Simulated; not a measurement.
## Bands of TiSe

```
Ti Se
1.0
     3.55900    0.00000    0.00000
    -1.77950    3.08218    0.00000
     0.00000    0.00000    6.22000
Ti Se
2 2
Cartesian
  0.0000 0.0000 0.0000
  0.0000 0.0000 3.1100
  0.0000 2.0548 1.5550
  1.7795 1.0274 4.6650
```

Atom numbers follow the list: Ti1, Ti2, Se3, Se4.

The geometry is COD entry 9008919, unchecked; take it as a test cell.

All numbers below come from DFT, PBEsol, all-electron LAPW, scalar-relativistic.

The runs use a Γ-centred 11×11×6 k mesh, Fermi–Dirac smearing of 0.05 eV, basis error target 0.5 meV/atom, no spin polarisation.

Points in fractions of the reciprocal vectors of this cell: Γ (0, 0, 0), M (0.5, 0, 0), K (0.333, 0.333, 0), A (0, 0, 0.5), L (0.5, 0, 0.5), H (0.333, 0.333, 0.5). The path runs Γ–M–K–Γ–A–L–H–A–L. Energies are in eV from the Fermi level; (×n) counts levels within 4 meV of each other, which need not be degenerate by symmetry.

(1) Is there a gap?

(2) List the levels between -5 and 2 eV at the symmetry points.

## Answers

(1) none: bands cross the Fermi level, a metal.

(2) 
Γ: -4.21 (×2), -2.31, -1.90, -1.66 (×2), -0.45 (×2), -0.42 (×2), 1.19 (×2)
M: -4.91, -4.47, -3.38, -2.05, -0.29, 0.69, 1.11, 1.29, 1.43, 1.92
K: -4.96 (×2), -4.52, 0.15, 0.36 (×2), 0.51 (×2), 1.48
A: -3.40 (×4), 0.10 (×4), 0.12 (×2)
L: -4.58 (×2), -3.99 (×2), -1.05 (×2), 1.23 (×2), 1.45 (×2)
H: -4.66 (×2), -0.29 (×2), 0.80 (×2), 1.47 (×2), 1.52 (×2)

Run time: the run behind this (4 atoms in its input) took 1.7 min of wall time on one thread of Arm Neoverse V1, with a peak memory of 0.69 GiB. Command: `dft run input.yaml --threads 1 --pin off --max-ram 4096MiB --backend cpu --events-out ev --progress --plain --runs-dir out`. The host was shared, so the time is rough. The program was a development build.
